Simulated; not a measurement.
Runs of the program on EuCo2P2. It takes space group I4/mmm (No. 139, tetragonal). The conventional cell has a = 3.782 Å, b = 3.782 Å, c = 10.870 Å, α = 90.00°, β = 90.00°, γ = 90.00°. Around Eu (site symmetry 4/mmm) lie 8 P at 3.12 Å and 8 Co at 3.31 Å. Co (site symmetry -4m2) is surrounded by 4 P at 2.19 Å. P (site symmetry 4mm) has 4 Co at 2.19 Å as nearest neighbours. The cell is a database's computed one.

| task | level | spin | cell | k mesh | cutoff (eV) | points for each segment of the path | gap on the mesh (eV) | pressure (GPa) | moment (μB) | relaxed volume (Å³/atom) | largest force (eV/Å) |
| --- | --- | --- | --- | --- | --- | --- | --- | --- | --- | --- | --- |
| band structure | RPBE | collinear, ferromagnetic start | as given | 10 × 10 × 10 | 420 | 14 | none | (a) | (c) | - | 0.74 |
| relaxation of cell and atoms | PBEsol+D4 | collinear, ferromagnetic start | relaxed | 10 × 10 × 10 | 420 | - | none | 0.0 | 7.81 | 13.66 | - |
| band structure | r2SCAN | non-collinear, ferromagnetic start, SOC | as given | 7 × 7 × 7 | 500 | 14 | none | -0.5 | 8.24 | - | 0.06 |
| band structure | r2SCAN | collinear, ferromagnetic start | as given | 10 × 10 × 10 | 500 | 14 | none | -0.4 | (b) | - | 0.06 |
| relaxation of cell and atoms | RPBE+D4 | collinear, ferromagnetic start | relaxed | 10 × 10 × 10 | 420 | - | - | 0.0 | 7.93 | 13.98 | - |
| relaxation of cell and atoms | PBEsol+D3(BJ) | collinear, ferromagnetic start | relaxed | 10 × 10 × 10 | 420 | - | - | 0.0 | 7.73 | 13.38 | - |
| relaxation of cell and atoms | RPBE+D3(BJ) | collinear, ferromagnetic start | relaxed | 10 × 10 × 10 | 420 | - | - | 0.0 | 6.56 | 11.86 | - |

Alike in all rows: potentials or basis built-in PAW; smearing fermi-dirac 0.05 eV.

Estimate the missing entries.

(a) 4.7; (b) 8.17; (c) 7.85.

Caveats: without U or exact exchange the f levels are misplaced, which can close gaps and shift moments and volumes; the PAW data sets come from PBE, with cores solved anew for the run's functional, which leaves a small shift of forces and pressure; spin-orbit coupling is left out, which moves the levels of the heavy elements (some runs); the plane-wave basis is chosen anew once the cell has moved, so the energies of steps on either side of that aren't comparable (some runs); the magnetic or orbital state may not be the lowest (some runs); pairwise dispersion overbinds metals, which lowers pressure and volume (some runs); the electronic state changed during the relaxation (some runs).

A k mesh can miss the band edges, and rows without SOC leave out spin-orbit coupling on Eu.

A gap of «none» marks a metal or a gap under the smearing width.

Runs at the PBE level aren't shown here.

Wall times with 5 atoms in the input: RPBE band structure, 34 s; r2SCAN band structure, 78 s; RPBE+D4 cell relaxation, 2.2 min; RPBE+D3(BJ) cell relaxation, 2.3 min; PBEsol+D3(BJ) cell relaxation, 3.1 min; PBEsol+D4 cell relaxation, 3.2 min; r2SCAN band structure with spin-orbit coupling, 4.9 min. They ran on 2 threads of various Intel Xeon processors. Launch command: `dft run input.yaml --threads 2 --pin off --max-ram 5632MiB --backend cpu --events-out ev --progress --plain --runs-dir out`. Each time covers all that its run computed. The hosts were shared, and the program was a development build.
